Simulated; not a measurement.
# CuO (P1): settings compared

The runs below take CuO through density of states, band structure, with r2SCAN, PBE.

Everything below comes from runs of the program. Logs are shortened: lines on timing, memory, paths and dates and some standing lists are left out, and cuts for length are marked.

## (1) The crystal as given

The typed cell holds 4 atoms: a = 2.993 Å, b = 2.993 Å, c = 5.184 Å, α = 73.22°, β = 73.22°, γ = 60.00°.

The cell comes from a database or a generator and needn't be the stable form of this composition.

## (2) Density of states, r2SCAN

File input.yaml:

```yaml
crystal:
  lattice:
    - [0.0, -2.11656, -2.11656]
    - [-2.11656, 0.0, -2.11656]
    - [2.11656, 2.11656, -4.23312]
  atoms:
    - { symbol: Cu, position: [0.50388754, 0.47698801, 0.4880064] }
    - { symbol: Cu, position: [0.00388754, 0.97698801, 0.9880064] }
    - { symbol: O, position: [0.74611246, 0.77301199, 0.7619936] }
    - { symbol: O, position: [0.24611246, 0.27301199, 0.2619936] }
hamiltonian:
  xc: r2scan
  pseudopotentials: { kind: paw }
kpoints:
  mp_grid: { grid: [10, 10, 6] }
scf:
  occupations: { method: fermi_dirac, width: 0.05 }
  n_extra_bands: 10
output:
  forces: true
  stress: true
  eigenvalues: true
  dos: { projected: false, de: 0.05, nscf_kmesh: { grid: [15, 15, 9] } }
```

Potentials or basis: built-in PAW.

The run is started by

```
dft run input.yaml --threads 2 --pin off --max-ram 5632MiB --backend cpu --events-out ev --progress --plain --runs-dir out
```

Standard output:

```text
Warning: RAYON_NUM_THREADS=2 ignored (pool sized by the plan → 2); use --threads N
scf.n_extra_bands = 10 over 25 filled bands (N_el = 50.0): the run solves 35 bands
Engine: dft, aarch64-unknown-linux-gnu
Pseudopotentials: kind: paw
Pseudopotential: Cu, paw, valence charge 19, recommended cutoff 500 eV (meta_gga), Cu.paw
Pseudopotential: O, paw, valence charge 6, recommended cutoff 500 eV (meta_gga), O.paw
Functional definition: r2SCAN
  parameter k0 = 0.174
  parameter k1 = 0.065
  parameter a1 = 4.9479
  exchange = r2scan_x(k0 = k0, k1 = k1, a1 = a1)
  correlation = r2scan_c
Crystal: 4 atoms, lattice volume = 37.927 Å³
Basis set: ecut = 500 eV, 1007 PW (Γ), exchange–correlation on 96×96×160 points (64 copies of the dense FFT grid, shifted against one another)
Bands: 35, of which v1, the nominal top of the filled ones, is band 25 counted from 1 (24 counted from 0)
Symmetry: 2 space group operations
Space group: P1 (ITA 1), of the structure as read, at distance tolerance 3.4e-5 Å
k-points: 304 of 600 (time reversal used)
Non-local potential: Cu, projectors of the file, l = 0: 3, l = 1: 2, l = 2: 3, l = 3: 1
Non-local potential: O, projectors of the file, l = 0: 2, l = 1: 2, l = 2: 1
PAW form: soft (Blöchl's): semilocal exchange-correlation on the pseudo side does not see the compensation charge
PAW frozen core: Cu, regenerated for the run's functional (the file was generated under x = pbe(κ = 0.804, μ = 0.2195149727645171), c = pbe(β = 0.06672455060314922))
PAW frozen core: O, regenerated for the run's functional (the file was generated under x = pbe(κ = 0.804, μ = 0.2195149727645171), c = pbe(β = 0.06672455060314922))
PAW one-centre angular grid: Cu, 590 points (default); XC on 160 Gauss nodes
PAW one-centre angular grid: O, 302 points (default); XC on 160 Gauss nodes
Initial density: superposition of atomic densities (neutral atoms: chi_scale 0, normalization atom), corrected by the library's trained network
Initial wavefunctions: pseudopotential atomic-orbital guess
Functional: x = r2scan, c = r2scan; τ floored in thin density (d = 2e-4 eV/Å³)
SCF iter   1: F=—  HF=-14396.463245 eV  |F-HF|=—  |Δ(HF+E_count)|=         —  Δρ=2.54e-2  dr2=1.23e-1  dr2_τ=6.91e-2  ethr=1.77e-3  ⟨swp⟩=5.4  Hψ=39517  notcnv=0  defer=183
preconditioner: auto → Kerker (q_TF=auto, 2.857 Å⁻¹)  [metal: Δε(μ)=0.003 eV  Ē_g=16.641 eV  σ=0.050 eV  W_gap=0.01  n_scr=16 (ndim 8)  ℏωp=35.2 eV  f_vac=0.000  D(μ)=3.02/eV (n_scr^D=28)]
SCF iter   2: F=—  HF=-14396.474303 eV  |F-HF|=—  |Δ(HF+E_count)|=   1.11e-2  Δρ=8.53e-3  dr2=2.68e-2  dr2_τ=2.40e-3  ethr=2.46e-4  ⟨swp⟩=3.0  Hψ=21706  notcnv=0  defer=662
SCF iter   3: F=—  HF=-14396.467740 eV  |F-HF|=—  |Δ(HF+E_count)|=   6.56e-3  Δρ=8.71e-3  dr2=1.56e-2  dr2_τ=9.43e-4  ethr=5.37e-5  ⟨swp⟩=2.4  Hψ=17569  notcnv=0  defer=662
SCF iter   4: F=—  HF=-14396.465757 eV  |F-HF|=—  |Δ(HF+E_count)|=   1.98e-3  Δρ=3.76e-3  dr2=3.49e-3  dr2_τ=1.28e-4  ethr=3.12e-5  ⟨swp⟩=1.0  Hψ=9978  notcnv=0  defer=662
SCF iter   5: F=—  HF=-14396.465026 eV  |F-HF|=—  |Δ(HF+E_count)|=   7.31e-4  Δρ=8.61e-4  dr2=2.37e-4  dr2_τ=1.42e-5  ethr=6.98e-6  ⟨swp⟩=3.0  Hψ=15946  notcnv=0  defer=662
SCF iter   6: F=—  HF=-14396.465082 eV  |F-HF|=—  |Δ(HF+E_count)|=   5.61e-5  Δρ=2.78e-4  dr2=3.26e-5  dr2_τ=9.18e-7  ethr=4.75e-7  ⟨swp⟩=2.8  Hψ=16209  notcnv=0  defer=662
SCF iter   7: F=—  HF=-14396.465078 eV  |F-HF|=—  |Δ(HF+E_count)|=   4.89e-6  Δρ=8.51e-5  dr2=1.79e-6  dr2_τ=1.42e-7  ethr=6.53e-8  ⟨swp⟩=2.1  Hψ=14050  notcnv=0  defer=662
SCF iter   8: F=-14396.465078 eV  HF=-14396.465078 eV  |F-HF|=2.40e-8  |Δ(HF+E_count)|=   9.23e-8  Δρ=1.88e-5  dr2=9.20e-8  dr2_τ=3.19e-9  ethr=2.00e-10  ⟨swp⟩=7.1  Hψ=47744  notcnv=0
SCF 1 converged in 8 iterations: F = -14396.465078 eV  dr2 = 9.20e-8
NSCF: frozen V_eff on 1013 k-points
SCF converged after 8 iterations
Free energy (F): -14396.465078 eV
Harris-Foulkes:  -14396.465078 eV  (|F-HF|=2.40e-8)
Internal energy: -14396.439470 eV  (E = F + TS)
E sigma→0 (E₀):  -14396.452274 eV
Entropy (-TS):   -0.025607 eV (-6.402 meV/atom)
Fermi energy:    12.953460 eV
--- Per-component energies (eV) ---
  E_band       = -851.845174
  E_kinetic    = 943.267680
  E_local      = -9241.090962  (includes V_loc(G=0)·N_el)
  E_nonlocal   = 897.675850
  E_hartree    = 4018.128673
  E_xc         = -310.774464
  E_vxc        = -453.732669  (∫ρ·V_xc dr)
  E_paw        = -3680.752177  (= ΣΔE_a)
  E_vpaw       = -1064.153697  (= ΣTr[D̂ρ^β])
  E_aug_tail   = 0.002315  (compensation charges beyond the density's cutoff)
  E_vtau       = 29.956846  (kinetic-family band-sum trace: ∫τ·v_τ [+ j·A + Jᵃ·Aᵃ] dr)
  E_ewald      = -7022.230289
  E_core_change = -0.666098  (= ΣΔE_core)
  E_smearing   = -0.025607  (= −TS)
  E_closure    = -0.000000  (closes the sum)
  Σ components = -14396.465078   (vs F -14396.465078, Δ=0.00e0)
--- Forces (eV/Å), atoms counted from 1 ---
  atom   1  Cu    -0.22324600     0.32101409    -1.14979667
  atom   2  Cu    -0.22324600     0.32101409    -1.14979667
  atom   3  O      0.22325330    -0.32101871     1.14980927
  atom   4  O      0.22325330    -0.32101871     1.14980927
  max |Σ_I F_I| component: 2.52e-5 eV/Å
--- Stress (GPa, compression-positive) ---
       -4.717531       0.214224      -0.652392
        0.214224      -3.953418       0.980967
       -0.652392       0.980969       2.755616
  P = ⅓ Tr σ = -1.9718 GPa (-19.718 kbar)
--- Band table (eV; the first three rows and the last of 304) ---
  k-point 0: bands = ["-103.0763", "-103.0751", "-58.9516", "-58.9447", "-58.9030", "-58.8930", "-58.8898", "-58.8872", "-7.8047", "-6.5938", "5.2426", "7.7040", "7.8744", "9.2970", "9.5355", "9.5651", "10.3346", "10.6244", "10.9022", "10.9384", "11.1911", "11.3033", "11.3680", "11.7552", "13.4935", "13.6583", "14.8016", "19.4086", "23.1374", "27.5402", "27.7510", "31.4433", "32.0279", "32.1107", "32.6134"]
  k-point 1: bands = ["-103.0762", "-103.0752", "-58.9511", "-58.9451", "-58.9023", "-58.8936", "-58.8897", "-58.8874", "-7.7337", "-6.6879", "5.4746", "7.7861", "7.9611", "8.8872", "9.3130", "9.5687", "10.3524", "10.5589", "10.8579", "10.8960", "10.9138", "11.2981", "11.6576", "11.9800", "13.4181", "13.5602", "15.3201", "19.2194", "23.3998", "27.7961", "27.9940", "29.7494", "31.6398", "31.9506", "33.4789"]
  k-point 2: bands = ["-103.0760", "-103.0754", "-58.9497", "-58.9463", "-58.9006", "-58.8955", "-58.8892", "-58.8879", "-7.5340", "-6.9333", "6.1208", "8.0259", "8.0545", "8.2171", "8.8673", "9.1544", "10.4358", "10.5392", "10.7384", "10.7839", "10.8353", "11.1319", "12.2152", "12.4228", "13.1749", "13.2874", "16.4298", "18.6108", "24.2404", "27.5572", "28.5285", "28.7051", "30.8571", "31.0646", "33.3094"]
  k-point 303: bands = ["-103.0749", "-103.0749", "-58.9554", "-58.9554", "-58.9010", "-58.9010", "-58.8914", "-58.8914", "-6.5432", "-6.5432", "6.2166", "6.2166", "7.6105", "7.6105", "8.3197", "8.3197", "10.5070", "10.5070", "10.9979", "10.9979", "11.2142", "11.2142", "12.2280", "12.2280", "12.5022", "12.5022", "20.6879", "20.6879", "23.2969", "23.2969", "25.3410", "25.3410", "29.0017", "29.0017", "32.4624"]
```

Wall time 89 s (2 threads of Arm Neoverse V1, shared host); peak memory 1 GiB.

What came out:

| Quantity | Value |
| --- | --- |
| Free energy | -14396.4651 eV |
| Pressure | -2.0 GPa |
| Largest force | 1.214 eV/Å |
| Band gap on the k mesh | none (metal or under the smearing width) |
| Density of states at the Fermi level | 3.20 states/eV per cell |

Forces on the atoms (eV/Å):
```
Cu  -0.223  0.321 -1.150
Cu  -0.223  0.321 -1.150
O    0.223 -0.321  1.150
O    0.223 -0.321  1.150
```

States per cell in windows of 0.5 eV (zero at the Fermi level; states under -8 eV left out):
| from (eV) | total |
| --- | --- |
| -8.0 | 0.10 |
| -7.5 | 0.58 |
| -7.0 | 1.75 |
| -6.5 | 1.15 |
| -6.0 | 1.06 |
| -5.5 | 3.06 |
| -5.0 | 2.66 |
| -4.5 | 1.32 |
| -4.0 | 0.30 |
| -3.5 | 0.04 |
| -3.0 | 1.49 |
| -2.5 | 5.84 |
| -2.0 | 4.90 |
| -1.5 | 2.11 |
| -1.0 | 1.95 |
| -0.5 | 1.79 |
| 0.0 | 1.73 |
| 0.5 | 0.16 |
| 1.0 | 0.00 |
| 1.5 | 0.00 |
| 2.0 | 0.02 |
| 2.5 | 0.03 |
| 3.0 | 0.05 |
| 3.5 | 0.07 |
| 4.0 | 0.09 |
| 4.5 | 0.12 |
| 5.0 | 0.17 |
| 5.5 | 0.22 |
| 6.0 | 0.42 |
| 6.5 | 0.66 |
| 7.0 | 0.64 |
| 7.5 | 0.60 |

Caveat: the run has no spin polarisation; semilocal functionals often make such compounds metallic where correlation or magnetic order opens a gap, which also shifts bond lengths; the PAW data sets come from PBE, with cores solved anew for the run's functional, which leaves a small shift of forces and pressure; forces of over 1 eV/Å show positions far from the minimum, so gaps and moduli don't describe the material at rest. With open d or f shells a metallic result of r2SCAN can be an artefact of self-interaction; +U or a hybrid may open a gap.

## (3) Band structure, PBE

input.yaml: that of step 2 with these lines changed.

```diff
@@ -11,6 +11,13 @@
 hamiltonian:
-  xc: r2scan
-  pseudopotentials: { kind: paw }
+  xc: pbe
+  pseudopotentials: { kind: nc, accuracy: standard }
 kpoints:
   mp_grid: { grid: [10, 10, 6] }
+  band_path:
+    path:
+      - [[0.0, 0.0, 0.0], [0.0, -0.5, 0.0], [0.375, -0.3125, 0.1875]]
+      - [[0.3125, -0.3125, 0.5], [0.0, 0.0, 0.5], [0.0, 0.0, 0.0], [0.34375, -0.34375, 0.0]]
+      - [[0.34375, -0.3125, 0.34375], [0.5, 0.0, 0.5], [0.46875, 0.0, 0.65625], [0.0, 0.0, 0.5]]
+      - [[0.0, -0.5, 0.0], [0.0, -0.46875, 0.34375]]
+    npoints: 14
 scf:
@@ -22,2 +29,2 @@
   eigenvalues: true
-  dos: { projected: false, de: 0.05, nscf_kmesh: { grid: [15, 15, 9] } }
+  fatbands: false
```

Potentials or basis: PseudoDojo standard (PBE files).

The run is started by

```
dft run input.yaml --threads 2 --pin off --max-ram 5632MiB --backend cpu --events-out ev --progress --plain --runs-dir out
```

It took 90 s on 2 threads of Arm Neoverse V1, shared host; peak memory 1.1 GiB.

The run converged. Its results:

| Property | Result |
| --- | --- |
| Free energy | -11216.1937 eV |
| Pressure | 5.4 GPa |
| Largest force | 1.192 eV/Å |
| Band gap on the k mesh | none (metal or under the smearing width) |

Forces on the atoms (eV/Å):
```
Cu  -0.217  0.310 -1.130
Cu  -0.217  0.310 -1.130
O    0.217 -0.310  1.130
O    0.217 -0.310  1.130
```

Stress tensor (GPa, compression positive):
```
 2.54  0.22 -0.66
 0.22  3.28  1.01
-0.66  1.01 10.47
```

Levels at the corners of the path, in eV from the Fermi level:
```tsv
point	band 23	band 24	band 25	band 26	band 27	band 28
Γ	-1.40	-1.18	0.53	0.69	1.33	5.82
L	-0.60	-0.60	-0.29	-0.29	7.08	7.08
B1	-0.99	-0.95	-0.20	-0.10	7.80	7.90
B	-1.04	-0.97	-0.09	-0.08	7.83	7.84
Z	-0.17	-0.17	-0.06	-0.06	4.10	4.10
Γ	-1.40	-1.18	0.53	0.69	1.33	5.82
X	-1.11	-0.87	-0.17	-0.09	7.83	8.07
Q	-1.16	-0.95	-0.13	-0.06	7.74	8.26
F	-1.46	-1.43	0.46	0.60	5.48	5.86
P1	-1.45	-1.28	0.22	0.45	5.73	6.35
Z	-0.17	-0.17	-0.06	-0.06	4.10	4.10
L	-0.60	-0.60	-0.29	-0.29	7.08	7.08
P	-1.38	-1.30	0.37	0.63	5.74	6.26
```

Caveat: the run has no spin polarisation; semilocal functionals often make such compounds metallic where correlation or magnetic order opens a gap, which also shifts bond lengths; forces of over 1 eV/Å show positions far from the minimum, so gaps and moduli don't describe the material at rest. With open d or f shells a metallic result of PBE can be an artefact of self-interaction; +U or a hybrid may open a gap.
